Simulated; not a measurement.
# What strain does to Cu3N (Pm-3m)

A 4-atom cell of Cu3N started from a crystallographic database, relaxed with r2SCAN. Space group Pm-3m (No. 221), cubic; conventional cell a = 3.789 Å, 13.60 Å³ an atom. Around Cu lie 2 N at 1.89 Å; around N lie 6 Cu at 1.89 Å.

The axes x, y and z are those of this cell:
```
CELL_PARAMETERS angstrom
3.78937 0.00000 0.00000
0.00000 3.78937 0.00000
0.00000 0.00000 3.78937
ATOMIC_POSITIONS crystal
Cu 0.50000 0.00000 0.00000
Cu 0.00000 0.50000 0.00000
Cu 0.00000 0.00000 0.50000
N 0.00000 0.00000 0.00000
```

Unstrained: HSE06 gives an indirect gap of 0.882 eV, from R to M; the least direct gap is 1.612 eV at k = (1/4, -1/2, -1/2). Meshes: HSE06 4×4×4. Strains are changes of length per length. After each strain the atoms were relaxed again with r2SCAN in this cell and within any symmetry left, so distortions that break it or need a larger cell weren't tested; points keep the names that they have in the unstrained zone. No spin polarisation and no zero-point or thermal motion.

Changes of the least gap in eV (an overlap counts as a negative gap):
```csv
strain,volume change (%),space group,HSE06
isotropic +5.79 % on every length,+18.4,Pm-3m,+0.656
uniaxial +5.09 % along x,+5.1,P4/mmm,+0.181
uniaxial +1.53 % along z,+1.5,P4/mmm,+0.058
isotropic -5.84 % on every length,-16.5,Pm-3m,-0.857
```

Isotropic +5.79 % on every length. HSE06: the gap goes from 0.882 to 1.538 eV (+0.656 eV). For HSE06, dE_g/d ln V = 3.9 eV over this step.

Uniaxial +5.09 % along x, other directions held. HSE06: the gap goes from 0.882 to 1.063 eV (+0.181 eV).

Uniaxial +1.53 % along z, other directions held. HSE06: the gap goes from 0.882 to 0.940 eV (+0.058 eV).

Isotropic -5.84 % on every length. HSE06: the gap goes from 0.882 to 0.026 eV (-0.857 eV); so small a gap is at the limit of these settings. For HSE06, dE_g/d ln V = 4.7 eV over this step.

Where an edge lies off the special points, it is a point of the mesh or the k point where a search put PBE's edge or least direct gap, reused for the other functionals, whose own edges may lie a little apart.

Coordinates of k points refer to the reciprocal vectors of the primitive cell of the runs.

The meshes of the hybrids are coarse, so their gaps aren't converged to the digits shown.

Timing: 5 timed runs behind this (HSE06 single point; inputs of 4 atoms) took 29 to 46 s of wall time each (median 35 s), on 4 threads of Arm Neoverse V1. Launch command: `dft run input.yaml --threads 4 --pin off --max-ram 4608MiB --backend cpu --events-out ev --progress --plain --runs-dir out`. The hosts were shared, and the program was a development build.
